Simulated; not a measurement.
## Co$_{2}$Ge: how the free axis answers a strain

Co$_{2}$Ge, P6_3/mmc, a = 3.999 Å, c = 5.008 Å. The structure is a Materials Project entry; whether it is the stable form wasn't checked. The program: PBE, PAW, 420 eV, Γ-centred 12×12×8 mesh on 6 atoms, Gaussian smearing 0.10 eV; no spin polarisation. Series: biaxial strain in the a-b plane, c and atoms relaxed; x is the strain in per cent. y is the change of c in per cent of 5.008 Å.

| x (%) | y (%) |
| --- | --- |
| -3.0 | 1.82 |
| -2.0 | 1.16 |
| -1.0 | 0.56 |
| 0.0 | 0.00 |
| 1.0 | -0.52 |
| 2.0 | -1.00 |
| 3.0 | ? |

Fit y = c1 x + c2 x² to the other rows, say what c1 measures, and predict the missing y.

Least squares on the rows shown. y = −0.5414 x + 0.02124 x². With no stress along c, c1 = −2C13/C33 = -0.541. At x = 3.0 the fit asked for gives -1.43 %. The run gave -1.47 %, so the fit is 0.04 % too high, 1.2 % of the span of the series, against an rms of 0.004 % on the fitted rows. The row lies outside the fitted range. With a term in x³ added, a fit to the same known rows predicts -1.46 %, which recovers part of the miss; the known rows don't hold the rest.

Spin polarisation was left out, and a magnetic state may lie lower.

Wall times with 6 atoms in the input, where recorded: PBE single point, 15 s; PBE cell relaxation (6 runs), 68 s to 1.8 min each. They ran on one thread of AMD EPYC 7R43 (Zen 3). The times give a sense of scale, and aren't a controlled comparison. The hosts were shared, so the times are rough. The program was a development build.
